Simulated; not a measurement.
Input, command and steps of a relaxation.

```yaml
crystal:
  lattice:
    - [4.6426388934, 0.0, 0.0]
    - [-2.3213194467, 4.0206432223, 0.0]
    - [0.0, 0.0, 5.4453545718]
  atoms:
    - { symbol: Ba, position: [0.3333333333, 0.6666666667, -0.0002322293] }
    - { symbol: Ga, position: [0.0, 0.0, 0.587127356] }
    - { symbol: Sn, position: [0.6666666667, 0.3333333333, 0.4579025467] }
    - { symbol: H, position: [0.0, 0.0, 0.9115023267] }
basis:
  ecutwfc: 420
kpoints:
  mp_grid: { grid: [12, 12, 8] }
hamiltonian:
  xc: pbe
scf:
  occupations: { method: gaussian, width: 0.01 }
output:
  forces: true
  stress: true
  eigenvalues: true
relax:
  adjacent_minimum: "off"
  f_tol: 0.01
  max_steps: 30
  cell: { stress_tol: 0.1, fix: [volume] }
```

```bash
dft run input.yaml --threads 1 --pin off --max-ram 2560MiB --backend cpu --events-out ev --progress --plain --runs-dir out
```

Theory: DFT PBE, scalar-relativistic, plane waves, PAW.

The volume is held at 1.03 times that of the relaxed cell.

Of 5 frames 4 are shown, positions in Å and forces in eV/Å; the SCF threshold varies from step to step. Steps run on the plane waves of an earlier cell, with a Pulay correction in the pressure. The basis is chosen afresh for the last frame, the zero of the energies, and at times for earlier ones too; energy and pressure step there, also at an unchanged geometry. The mark taken_back stands on steps that the optimiser undid.

```xyz
4
Lattice="4.6426 0.0000 0.0000 -2.3213 4.0206 0.0000 0.0000 0.0000 5.4454" Properties=species:S:1:pos:R:3:forces:R:3 pbc="T T T" step=1 free_energy_over_end_meV_per_atom=0.34 pressure_GPa=-1.09
Ba    0.0000    2.6804   -0.0013    0.0000    0.0000   -0.0190
Ga    0.0000    0.0000    3.1971    0.0000    0.0000    0.0553
Sn    2.3213    1.3402    2.4934    0.0000    0.0000    0.0184
H     0.0000    0.0000    4.9635    0.0000    0.0000   -0.0548
4
Lattice="4.6278 0.0000 0.0000 -2.3139 4.0078 0.0000 0.0000 0.0000 5.4802" Properties=species:S:1:pos:R:3:forces:R:3 pbc="T T T" step=2 free_energy_over_end_meV_per_atom=0.42 pressure_GPa=-0.90 taken_back
Ba    0.0000    2.6719   -0.0312    0.0000    0.0000    0.0905
Ga    0.0000    0.0000    3.2323    0.0000    0.0000   -0.0240
Sn    2.3139    1.3359    2.5308    0.0000    0.0000   -0.0742
H     0.0000    0.0000    4.9890    0.0000    0.0000    0.0078
4
Lattice="4.6344 0.0000 0.0000 -2.3172 4.0135 0.0000 0.0000 0.0000 5.4648" Properties=species:S:1:pos:R:3:forces:R:3 pbc="T T T" step=3 free_energy_over_end_meV_per_atom=0.08 pressure_GPa=-1.01
Ba    0.0000    2.6757   -0.0067    0.0000    0.0000   -0.0009
Ga    0.0000    0.0000    3.2152    0.0000    0.0000    0.0152
Sn    2.3172    1.3378    2.5053    0.0000    0.0000    0.0155
H     0.0000    0.0000    4.9770    0.0000    0.0000   -0.0297
4
Lattice="4.6275 0.0000 0.0000 -2.3137 4.0075 0.0000 0.0000 0.0000 5.4811" Properties=species:S:1:pos:R:3:forces:R:3 pbc="T T T" step=5 free_energy_over_end_meV_per_atom=0.00 pressure_GPa=-0.95
Ba    0.0000    2.6717   -0.0085    0.0000    0.0000    0.0090
Ga    0.0000    0.0000    3.2277    0.0000    0.0000   -0.0056
Sn    2.3137    1.3358    2.5183    0.0000    0.0000   -0.0006
H     0.0000    0.0000    4.9852    0.0000    0.0000   -0.0027
```

It took 3.4 min on 1 thread of Arm Neoverse V1, on a shared host, peak memory 0.56 GiB.

The smearing is narrow for a metal on this mesh.